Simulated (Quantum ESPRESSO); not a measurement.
**Nd2O3: single point with PBEsol**

The system is Nd2O3.

```
Nd O
1.0
     3.84716    0.00000    0.00000
    -1.92358    3.33174    0.00000
     0.00000    0.00000    6.02042
Nd O
2 3
Direct
  0.33333 0.66667 0.24786
  0.66667 0.33333 0.75214
  0.00000 0.00000 0.00000
  0.33333 0.66667 0.64516
  0.66667 0.33333 0.35484
```

The cell is a database's computed one.

| Item | Value |
| --- | --- |
| Program | Quantum ESPRESSO 7.5 |
| Task | single point |
| Functional | PBEsol |
| Potentials or basis | SSSP 1.3 efficiency PBE |
| Cutoff | 748 eV |
| Density cutoff | 5987 eV |
| k mesh | 8 × 8 × 5 |
| Occupations | fermi-dirac, width 0.05 eV |
| Spin | collinear spin, ferromagnetic start |
| Starting moments | [3.0, 3.0, 0.0, 0.0, 0.0] μB |

```
Pressure                                              : -8.9 GPa
Largest force                                         : 0.137 eV/Å
Band gap on the k mesh                                : none (metal or under the smearing width)
Net moment                                            : 6.00 μB per cell
Absolute moment                                       : 6.60 μB per cell
Site moments                                          : Nd +2.89; O -0.11, -0.09 μB
Valence electrons inside the program's atomic spheres : Nd 9.41; O 5.96, 6.14
```

Forces on the atoms (eV/Å):
```
Nd   0.000  0.000  0.137
Nd   0.000  0.000 -0.137
O    0.000  0.000  0.000
O    0.000  0.000  0.007
O    0.000  0.000 -0.007
```

Stress tensor (GPa, compression positive):
```
-9.47  0.00  0.00
 0.00 -9.47  0.00
 0.00  0.00 -7.69
```

Levels at points of the mesh, in eV from the Fermi level:
Spin up:
| k point | band 24 | band 25 | band 26 | band 27 | band 28 | band 29 |
| --- | --- | --- | --- | --- | --- | --- |
| (0.00, 0.00, 0.00) | 0.03 | 0.03 | 0.03 | 0.05 | 0.06 | 0.14 |
| (0.00, -0.50, 0.00) | -0.08 | -0.07 | -0.06 | 0.00 | 0.00 | 0.07 |
Spin down:
```csv
k point,band 18,band 19,band 20,band 21,band 22,band 23
"(0.00, 0.00, 0.00)",-2.70,-2.70,-2.40,1.62,1.91,1.91
"(0.00, -0.50, 0.00)",-3.00,-2.91,-2.66,1.50,1.82,1.88
```

It took 8.7 min on 2 MPI ranks on Intel(R) Xeon(R) Platinum 8375C CPU @ 2.90GHz (Ice Lake), with other jobs on the host, peak memory 1.1 GiB a rank.

Caveat: the potentials were made for another functional, which shifts forces and pressure; the magnetic or orbital state may not be the lowest; spin-orbit coupling is left out, which moves the levels of the heavy elements; without U or exact exchange the f levels are misplaced, which can close gaps and shift moments and volumes. With open d or f shells a metallic result of PBEsol can be an artefact of self-interaction; +U or a hybrid may open a gap.
